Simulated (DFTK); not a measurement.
Li2O under changes of volume

One of the cells (8.399 Å³/atom); the others are scaled copies at fixed shape and fractional positions:

```
O Li
1.0
     0.00000    2.32685    2.32685
     2.32685    0.00000    2.32685
     2.32685    2.32685    0.00000
O Li
1 2
Direct
  0.00000 0.00000 0.00000
  0.25000 0.25000 0.25000
  0.75000 0.75000 0.75000
```

The cell comes from a database or a generator and needn't be the stable form of this composition.

```yaml
Program: DFTK 0.8.2
Functional: PBEsol
Potentials_or_basis: dojo.nc.sr.pbesol.v0_4_1.standard.upf (PBEsol)
Cutoff: 1143 eV
k_mesh: 10 × 10 × 10
Occupations: fermi-dirac, width 0.05 eV
Spin: no spin polarisation
```

```csv
volume (Å³/atom),energy over the lowest point (meV/atom),pressure (GPa),gap on the mesh (eV)
7.895,?,?,?
8.063,0.00,-0.8,4.89
8.231,1.63,-2.4,4.85
8.399,4.86,-3.8,4.81
8.567,9.51,-5.1,4.77
8.735,15.47,-6.3,4.73
8.903,22.59,-7.3,4.61
```

What does the run at 7.895 Å³/atom give?

Energy over the lowest point 0.13 meV/atom; pressure 1.0 GPa; gap on the mesh 4.93 eV.

Worked out: A Birch-Murnaghan fit of order 3 (a polynomial in V^(-2/3)) to the other rows has its minimum at 7.99 Å³/atom, just outside them, with B0 = V·E''(V) = 84 GPa and B' = 3.9. It gives 0.13 meV/atom at 7.895 Å³/atom, against the run's 0.13, and -dE/dV = 1.0 GPa, against 1.0. A parabola through the other rows of the gap, of slope 0.118 eV per unit of ln V there, extrapolates to 4.89 eV, against the run's 4.93.

Energies are extrapolated to zero smearing.

A mesh can miss the band edges.

Cost: 7 timed runs behind this (PBEsol single point; inputs of 3 atoms) took 31 to 40 s of wall time each (median 32 s), on one thread of Intel Xeon 6975P-C (Granite Rapids). Launch command: `julia --threads=1 run.jl`. The hosts were shared with other jobs.
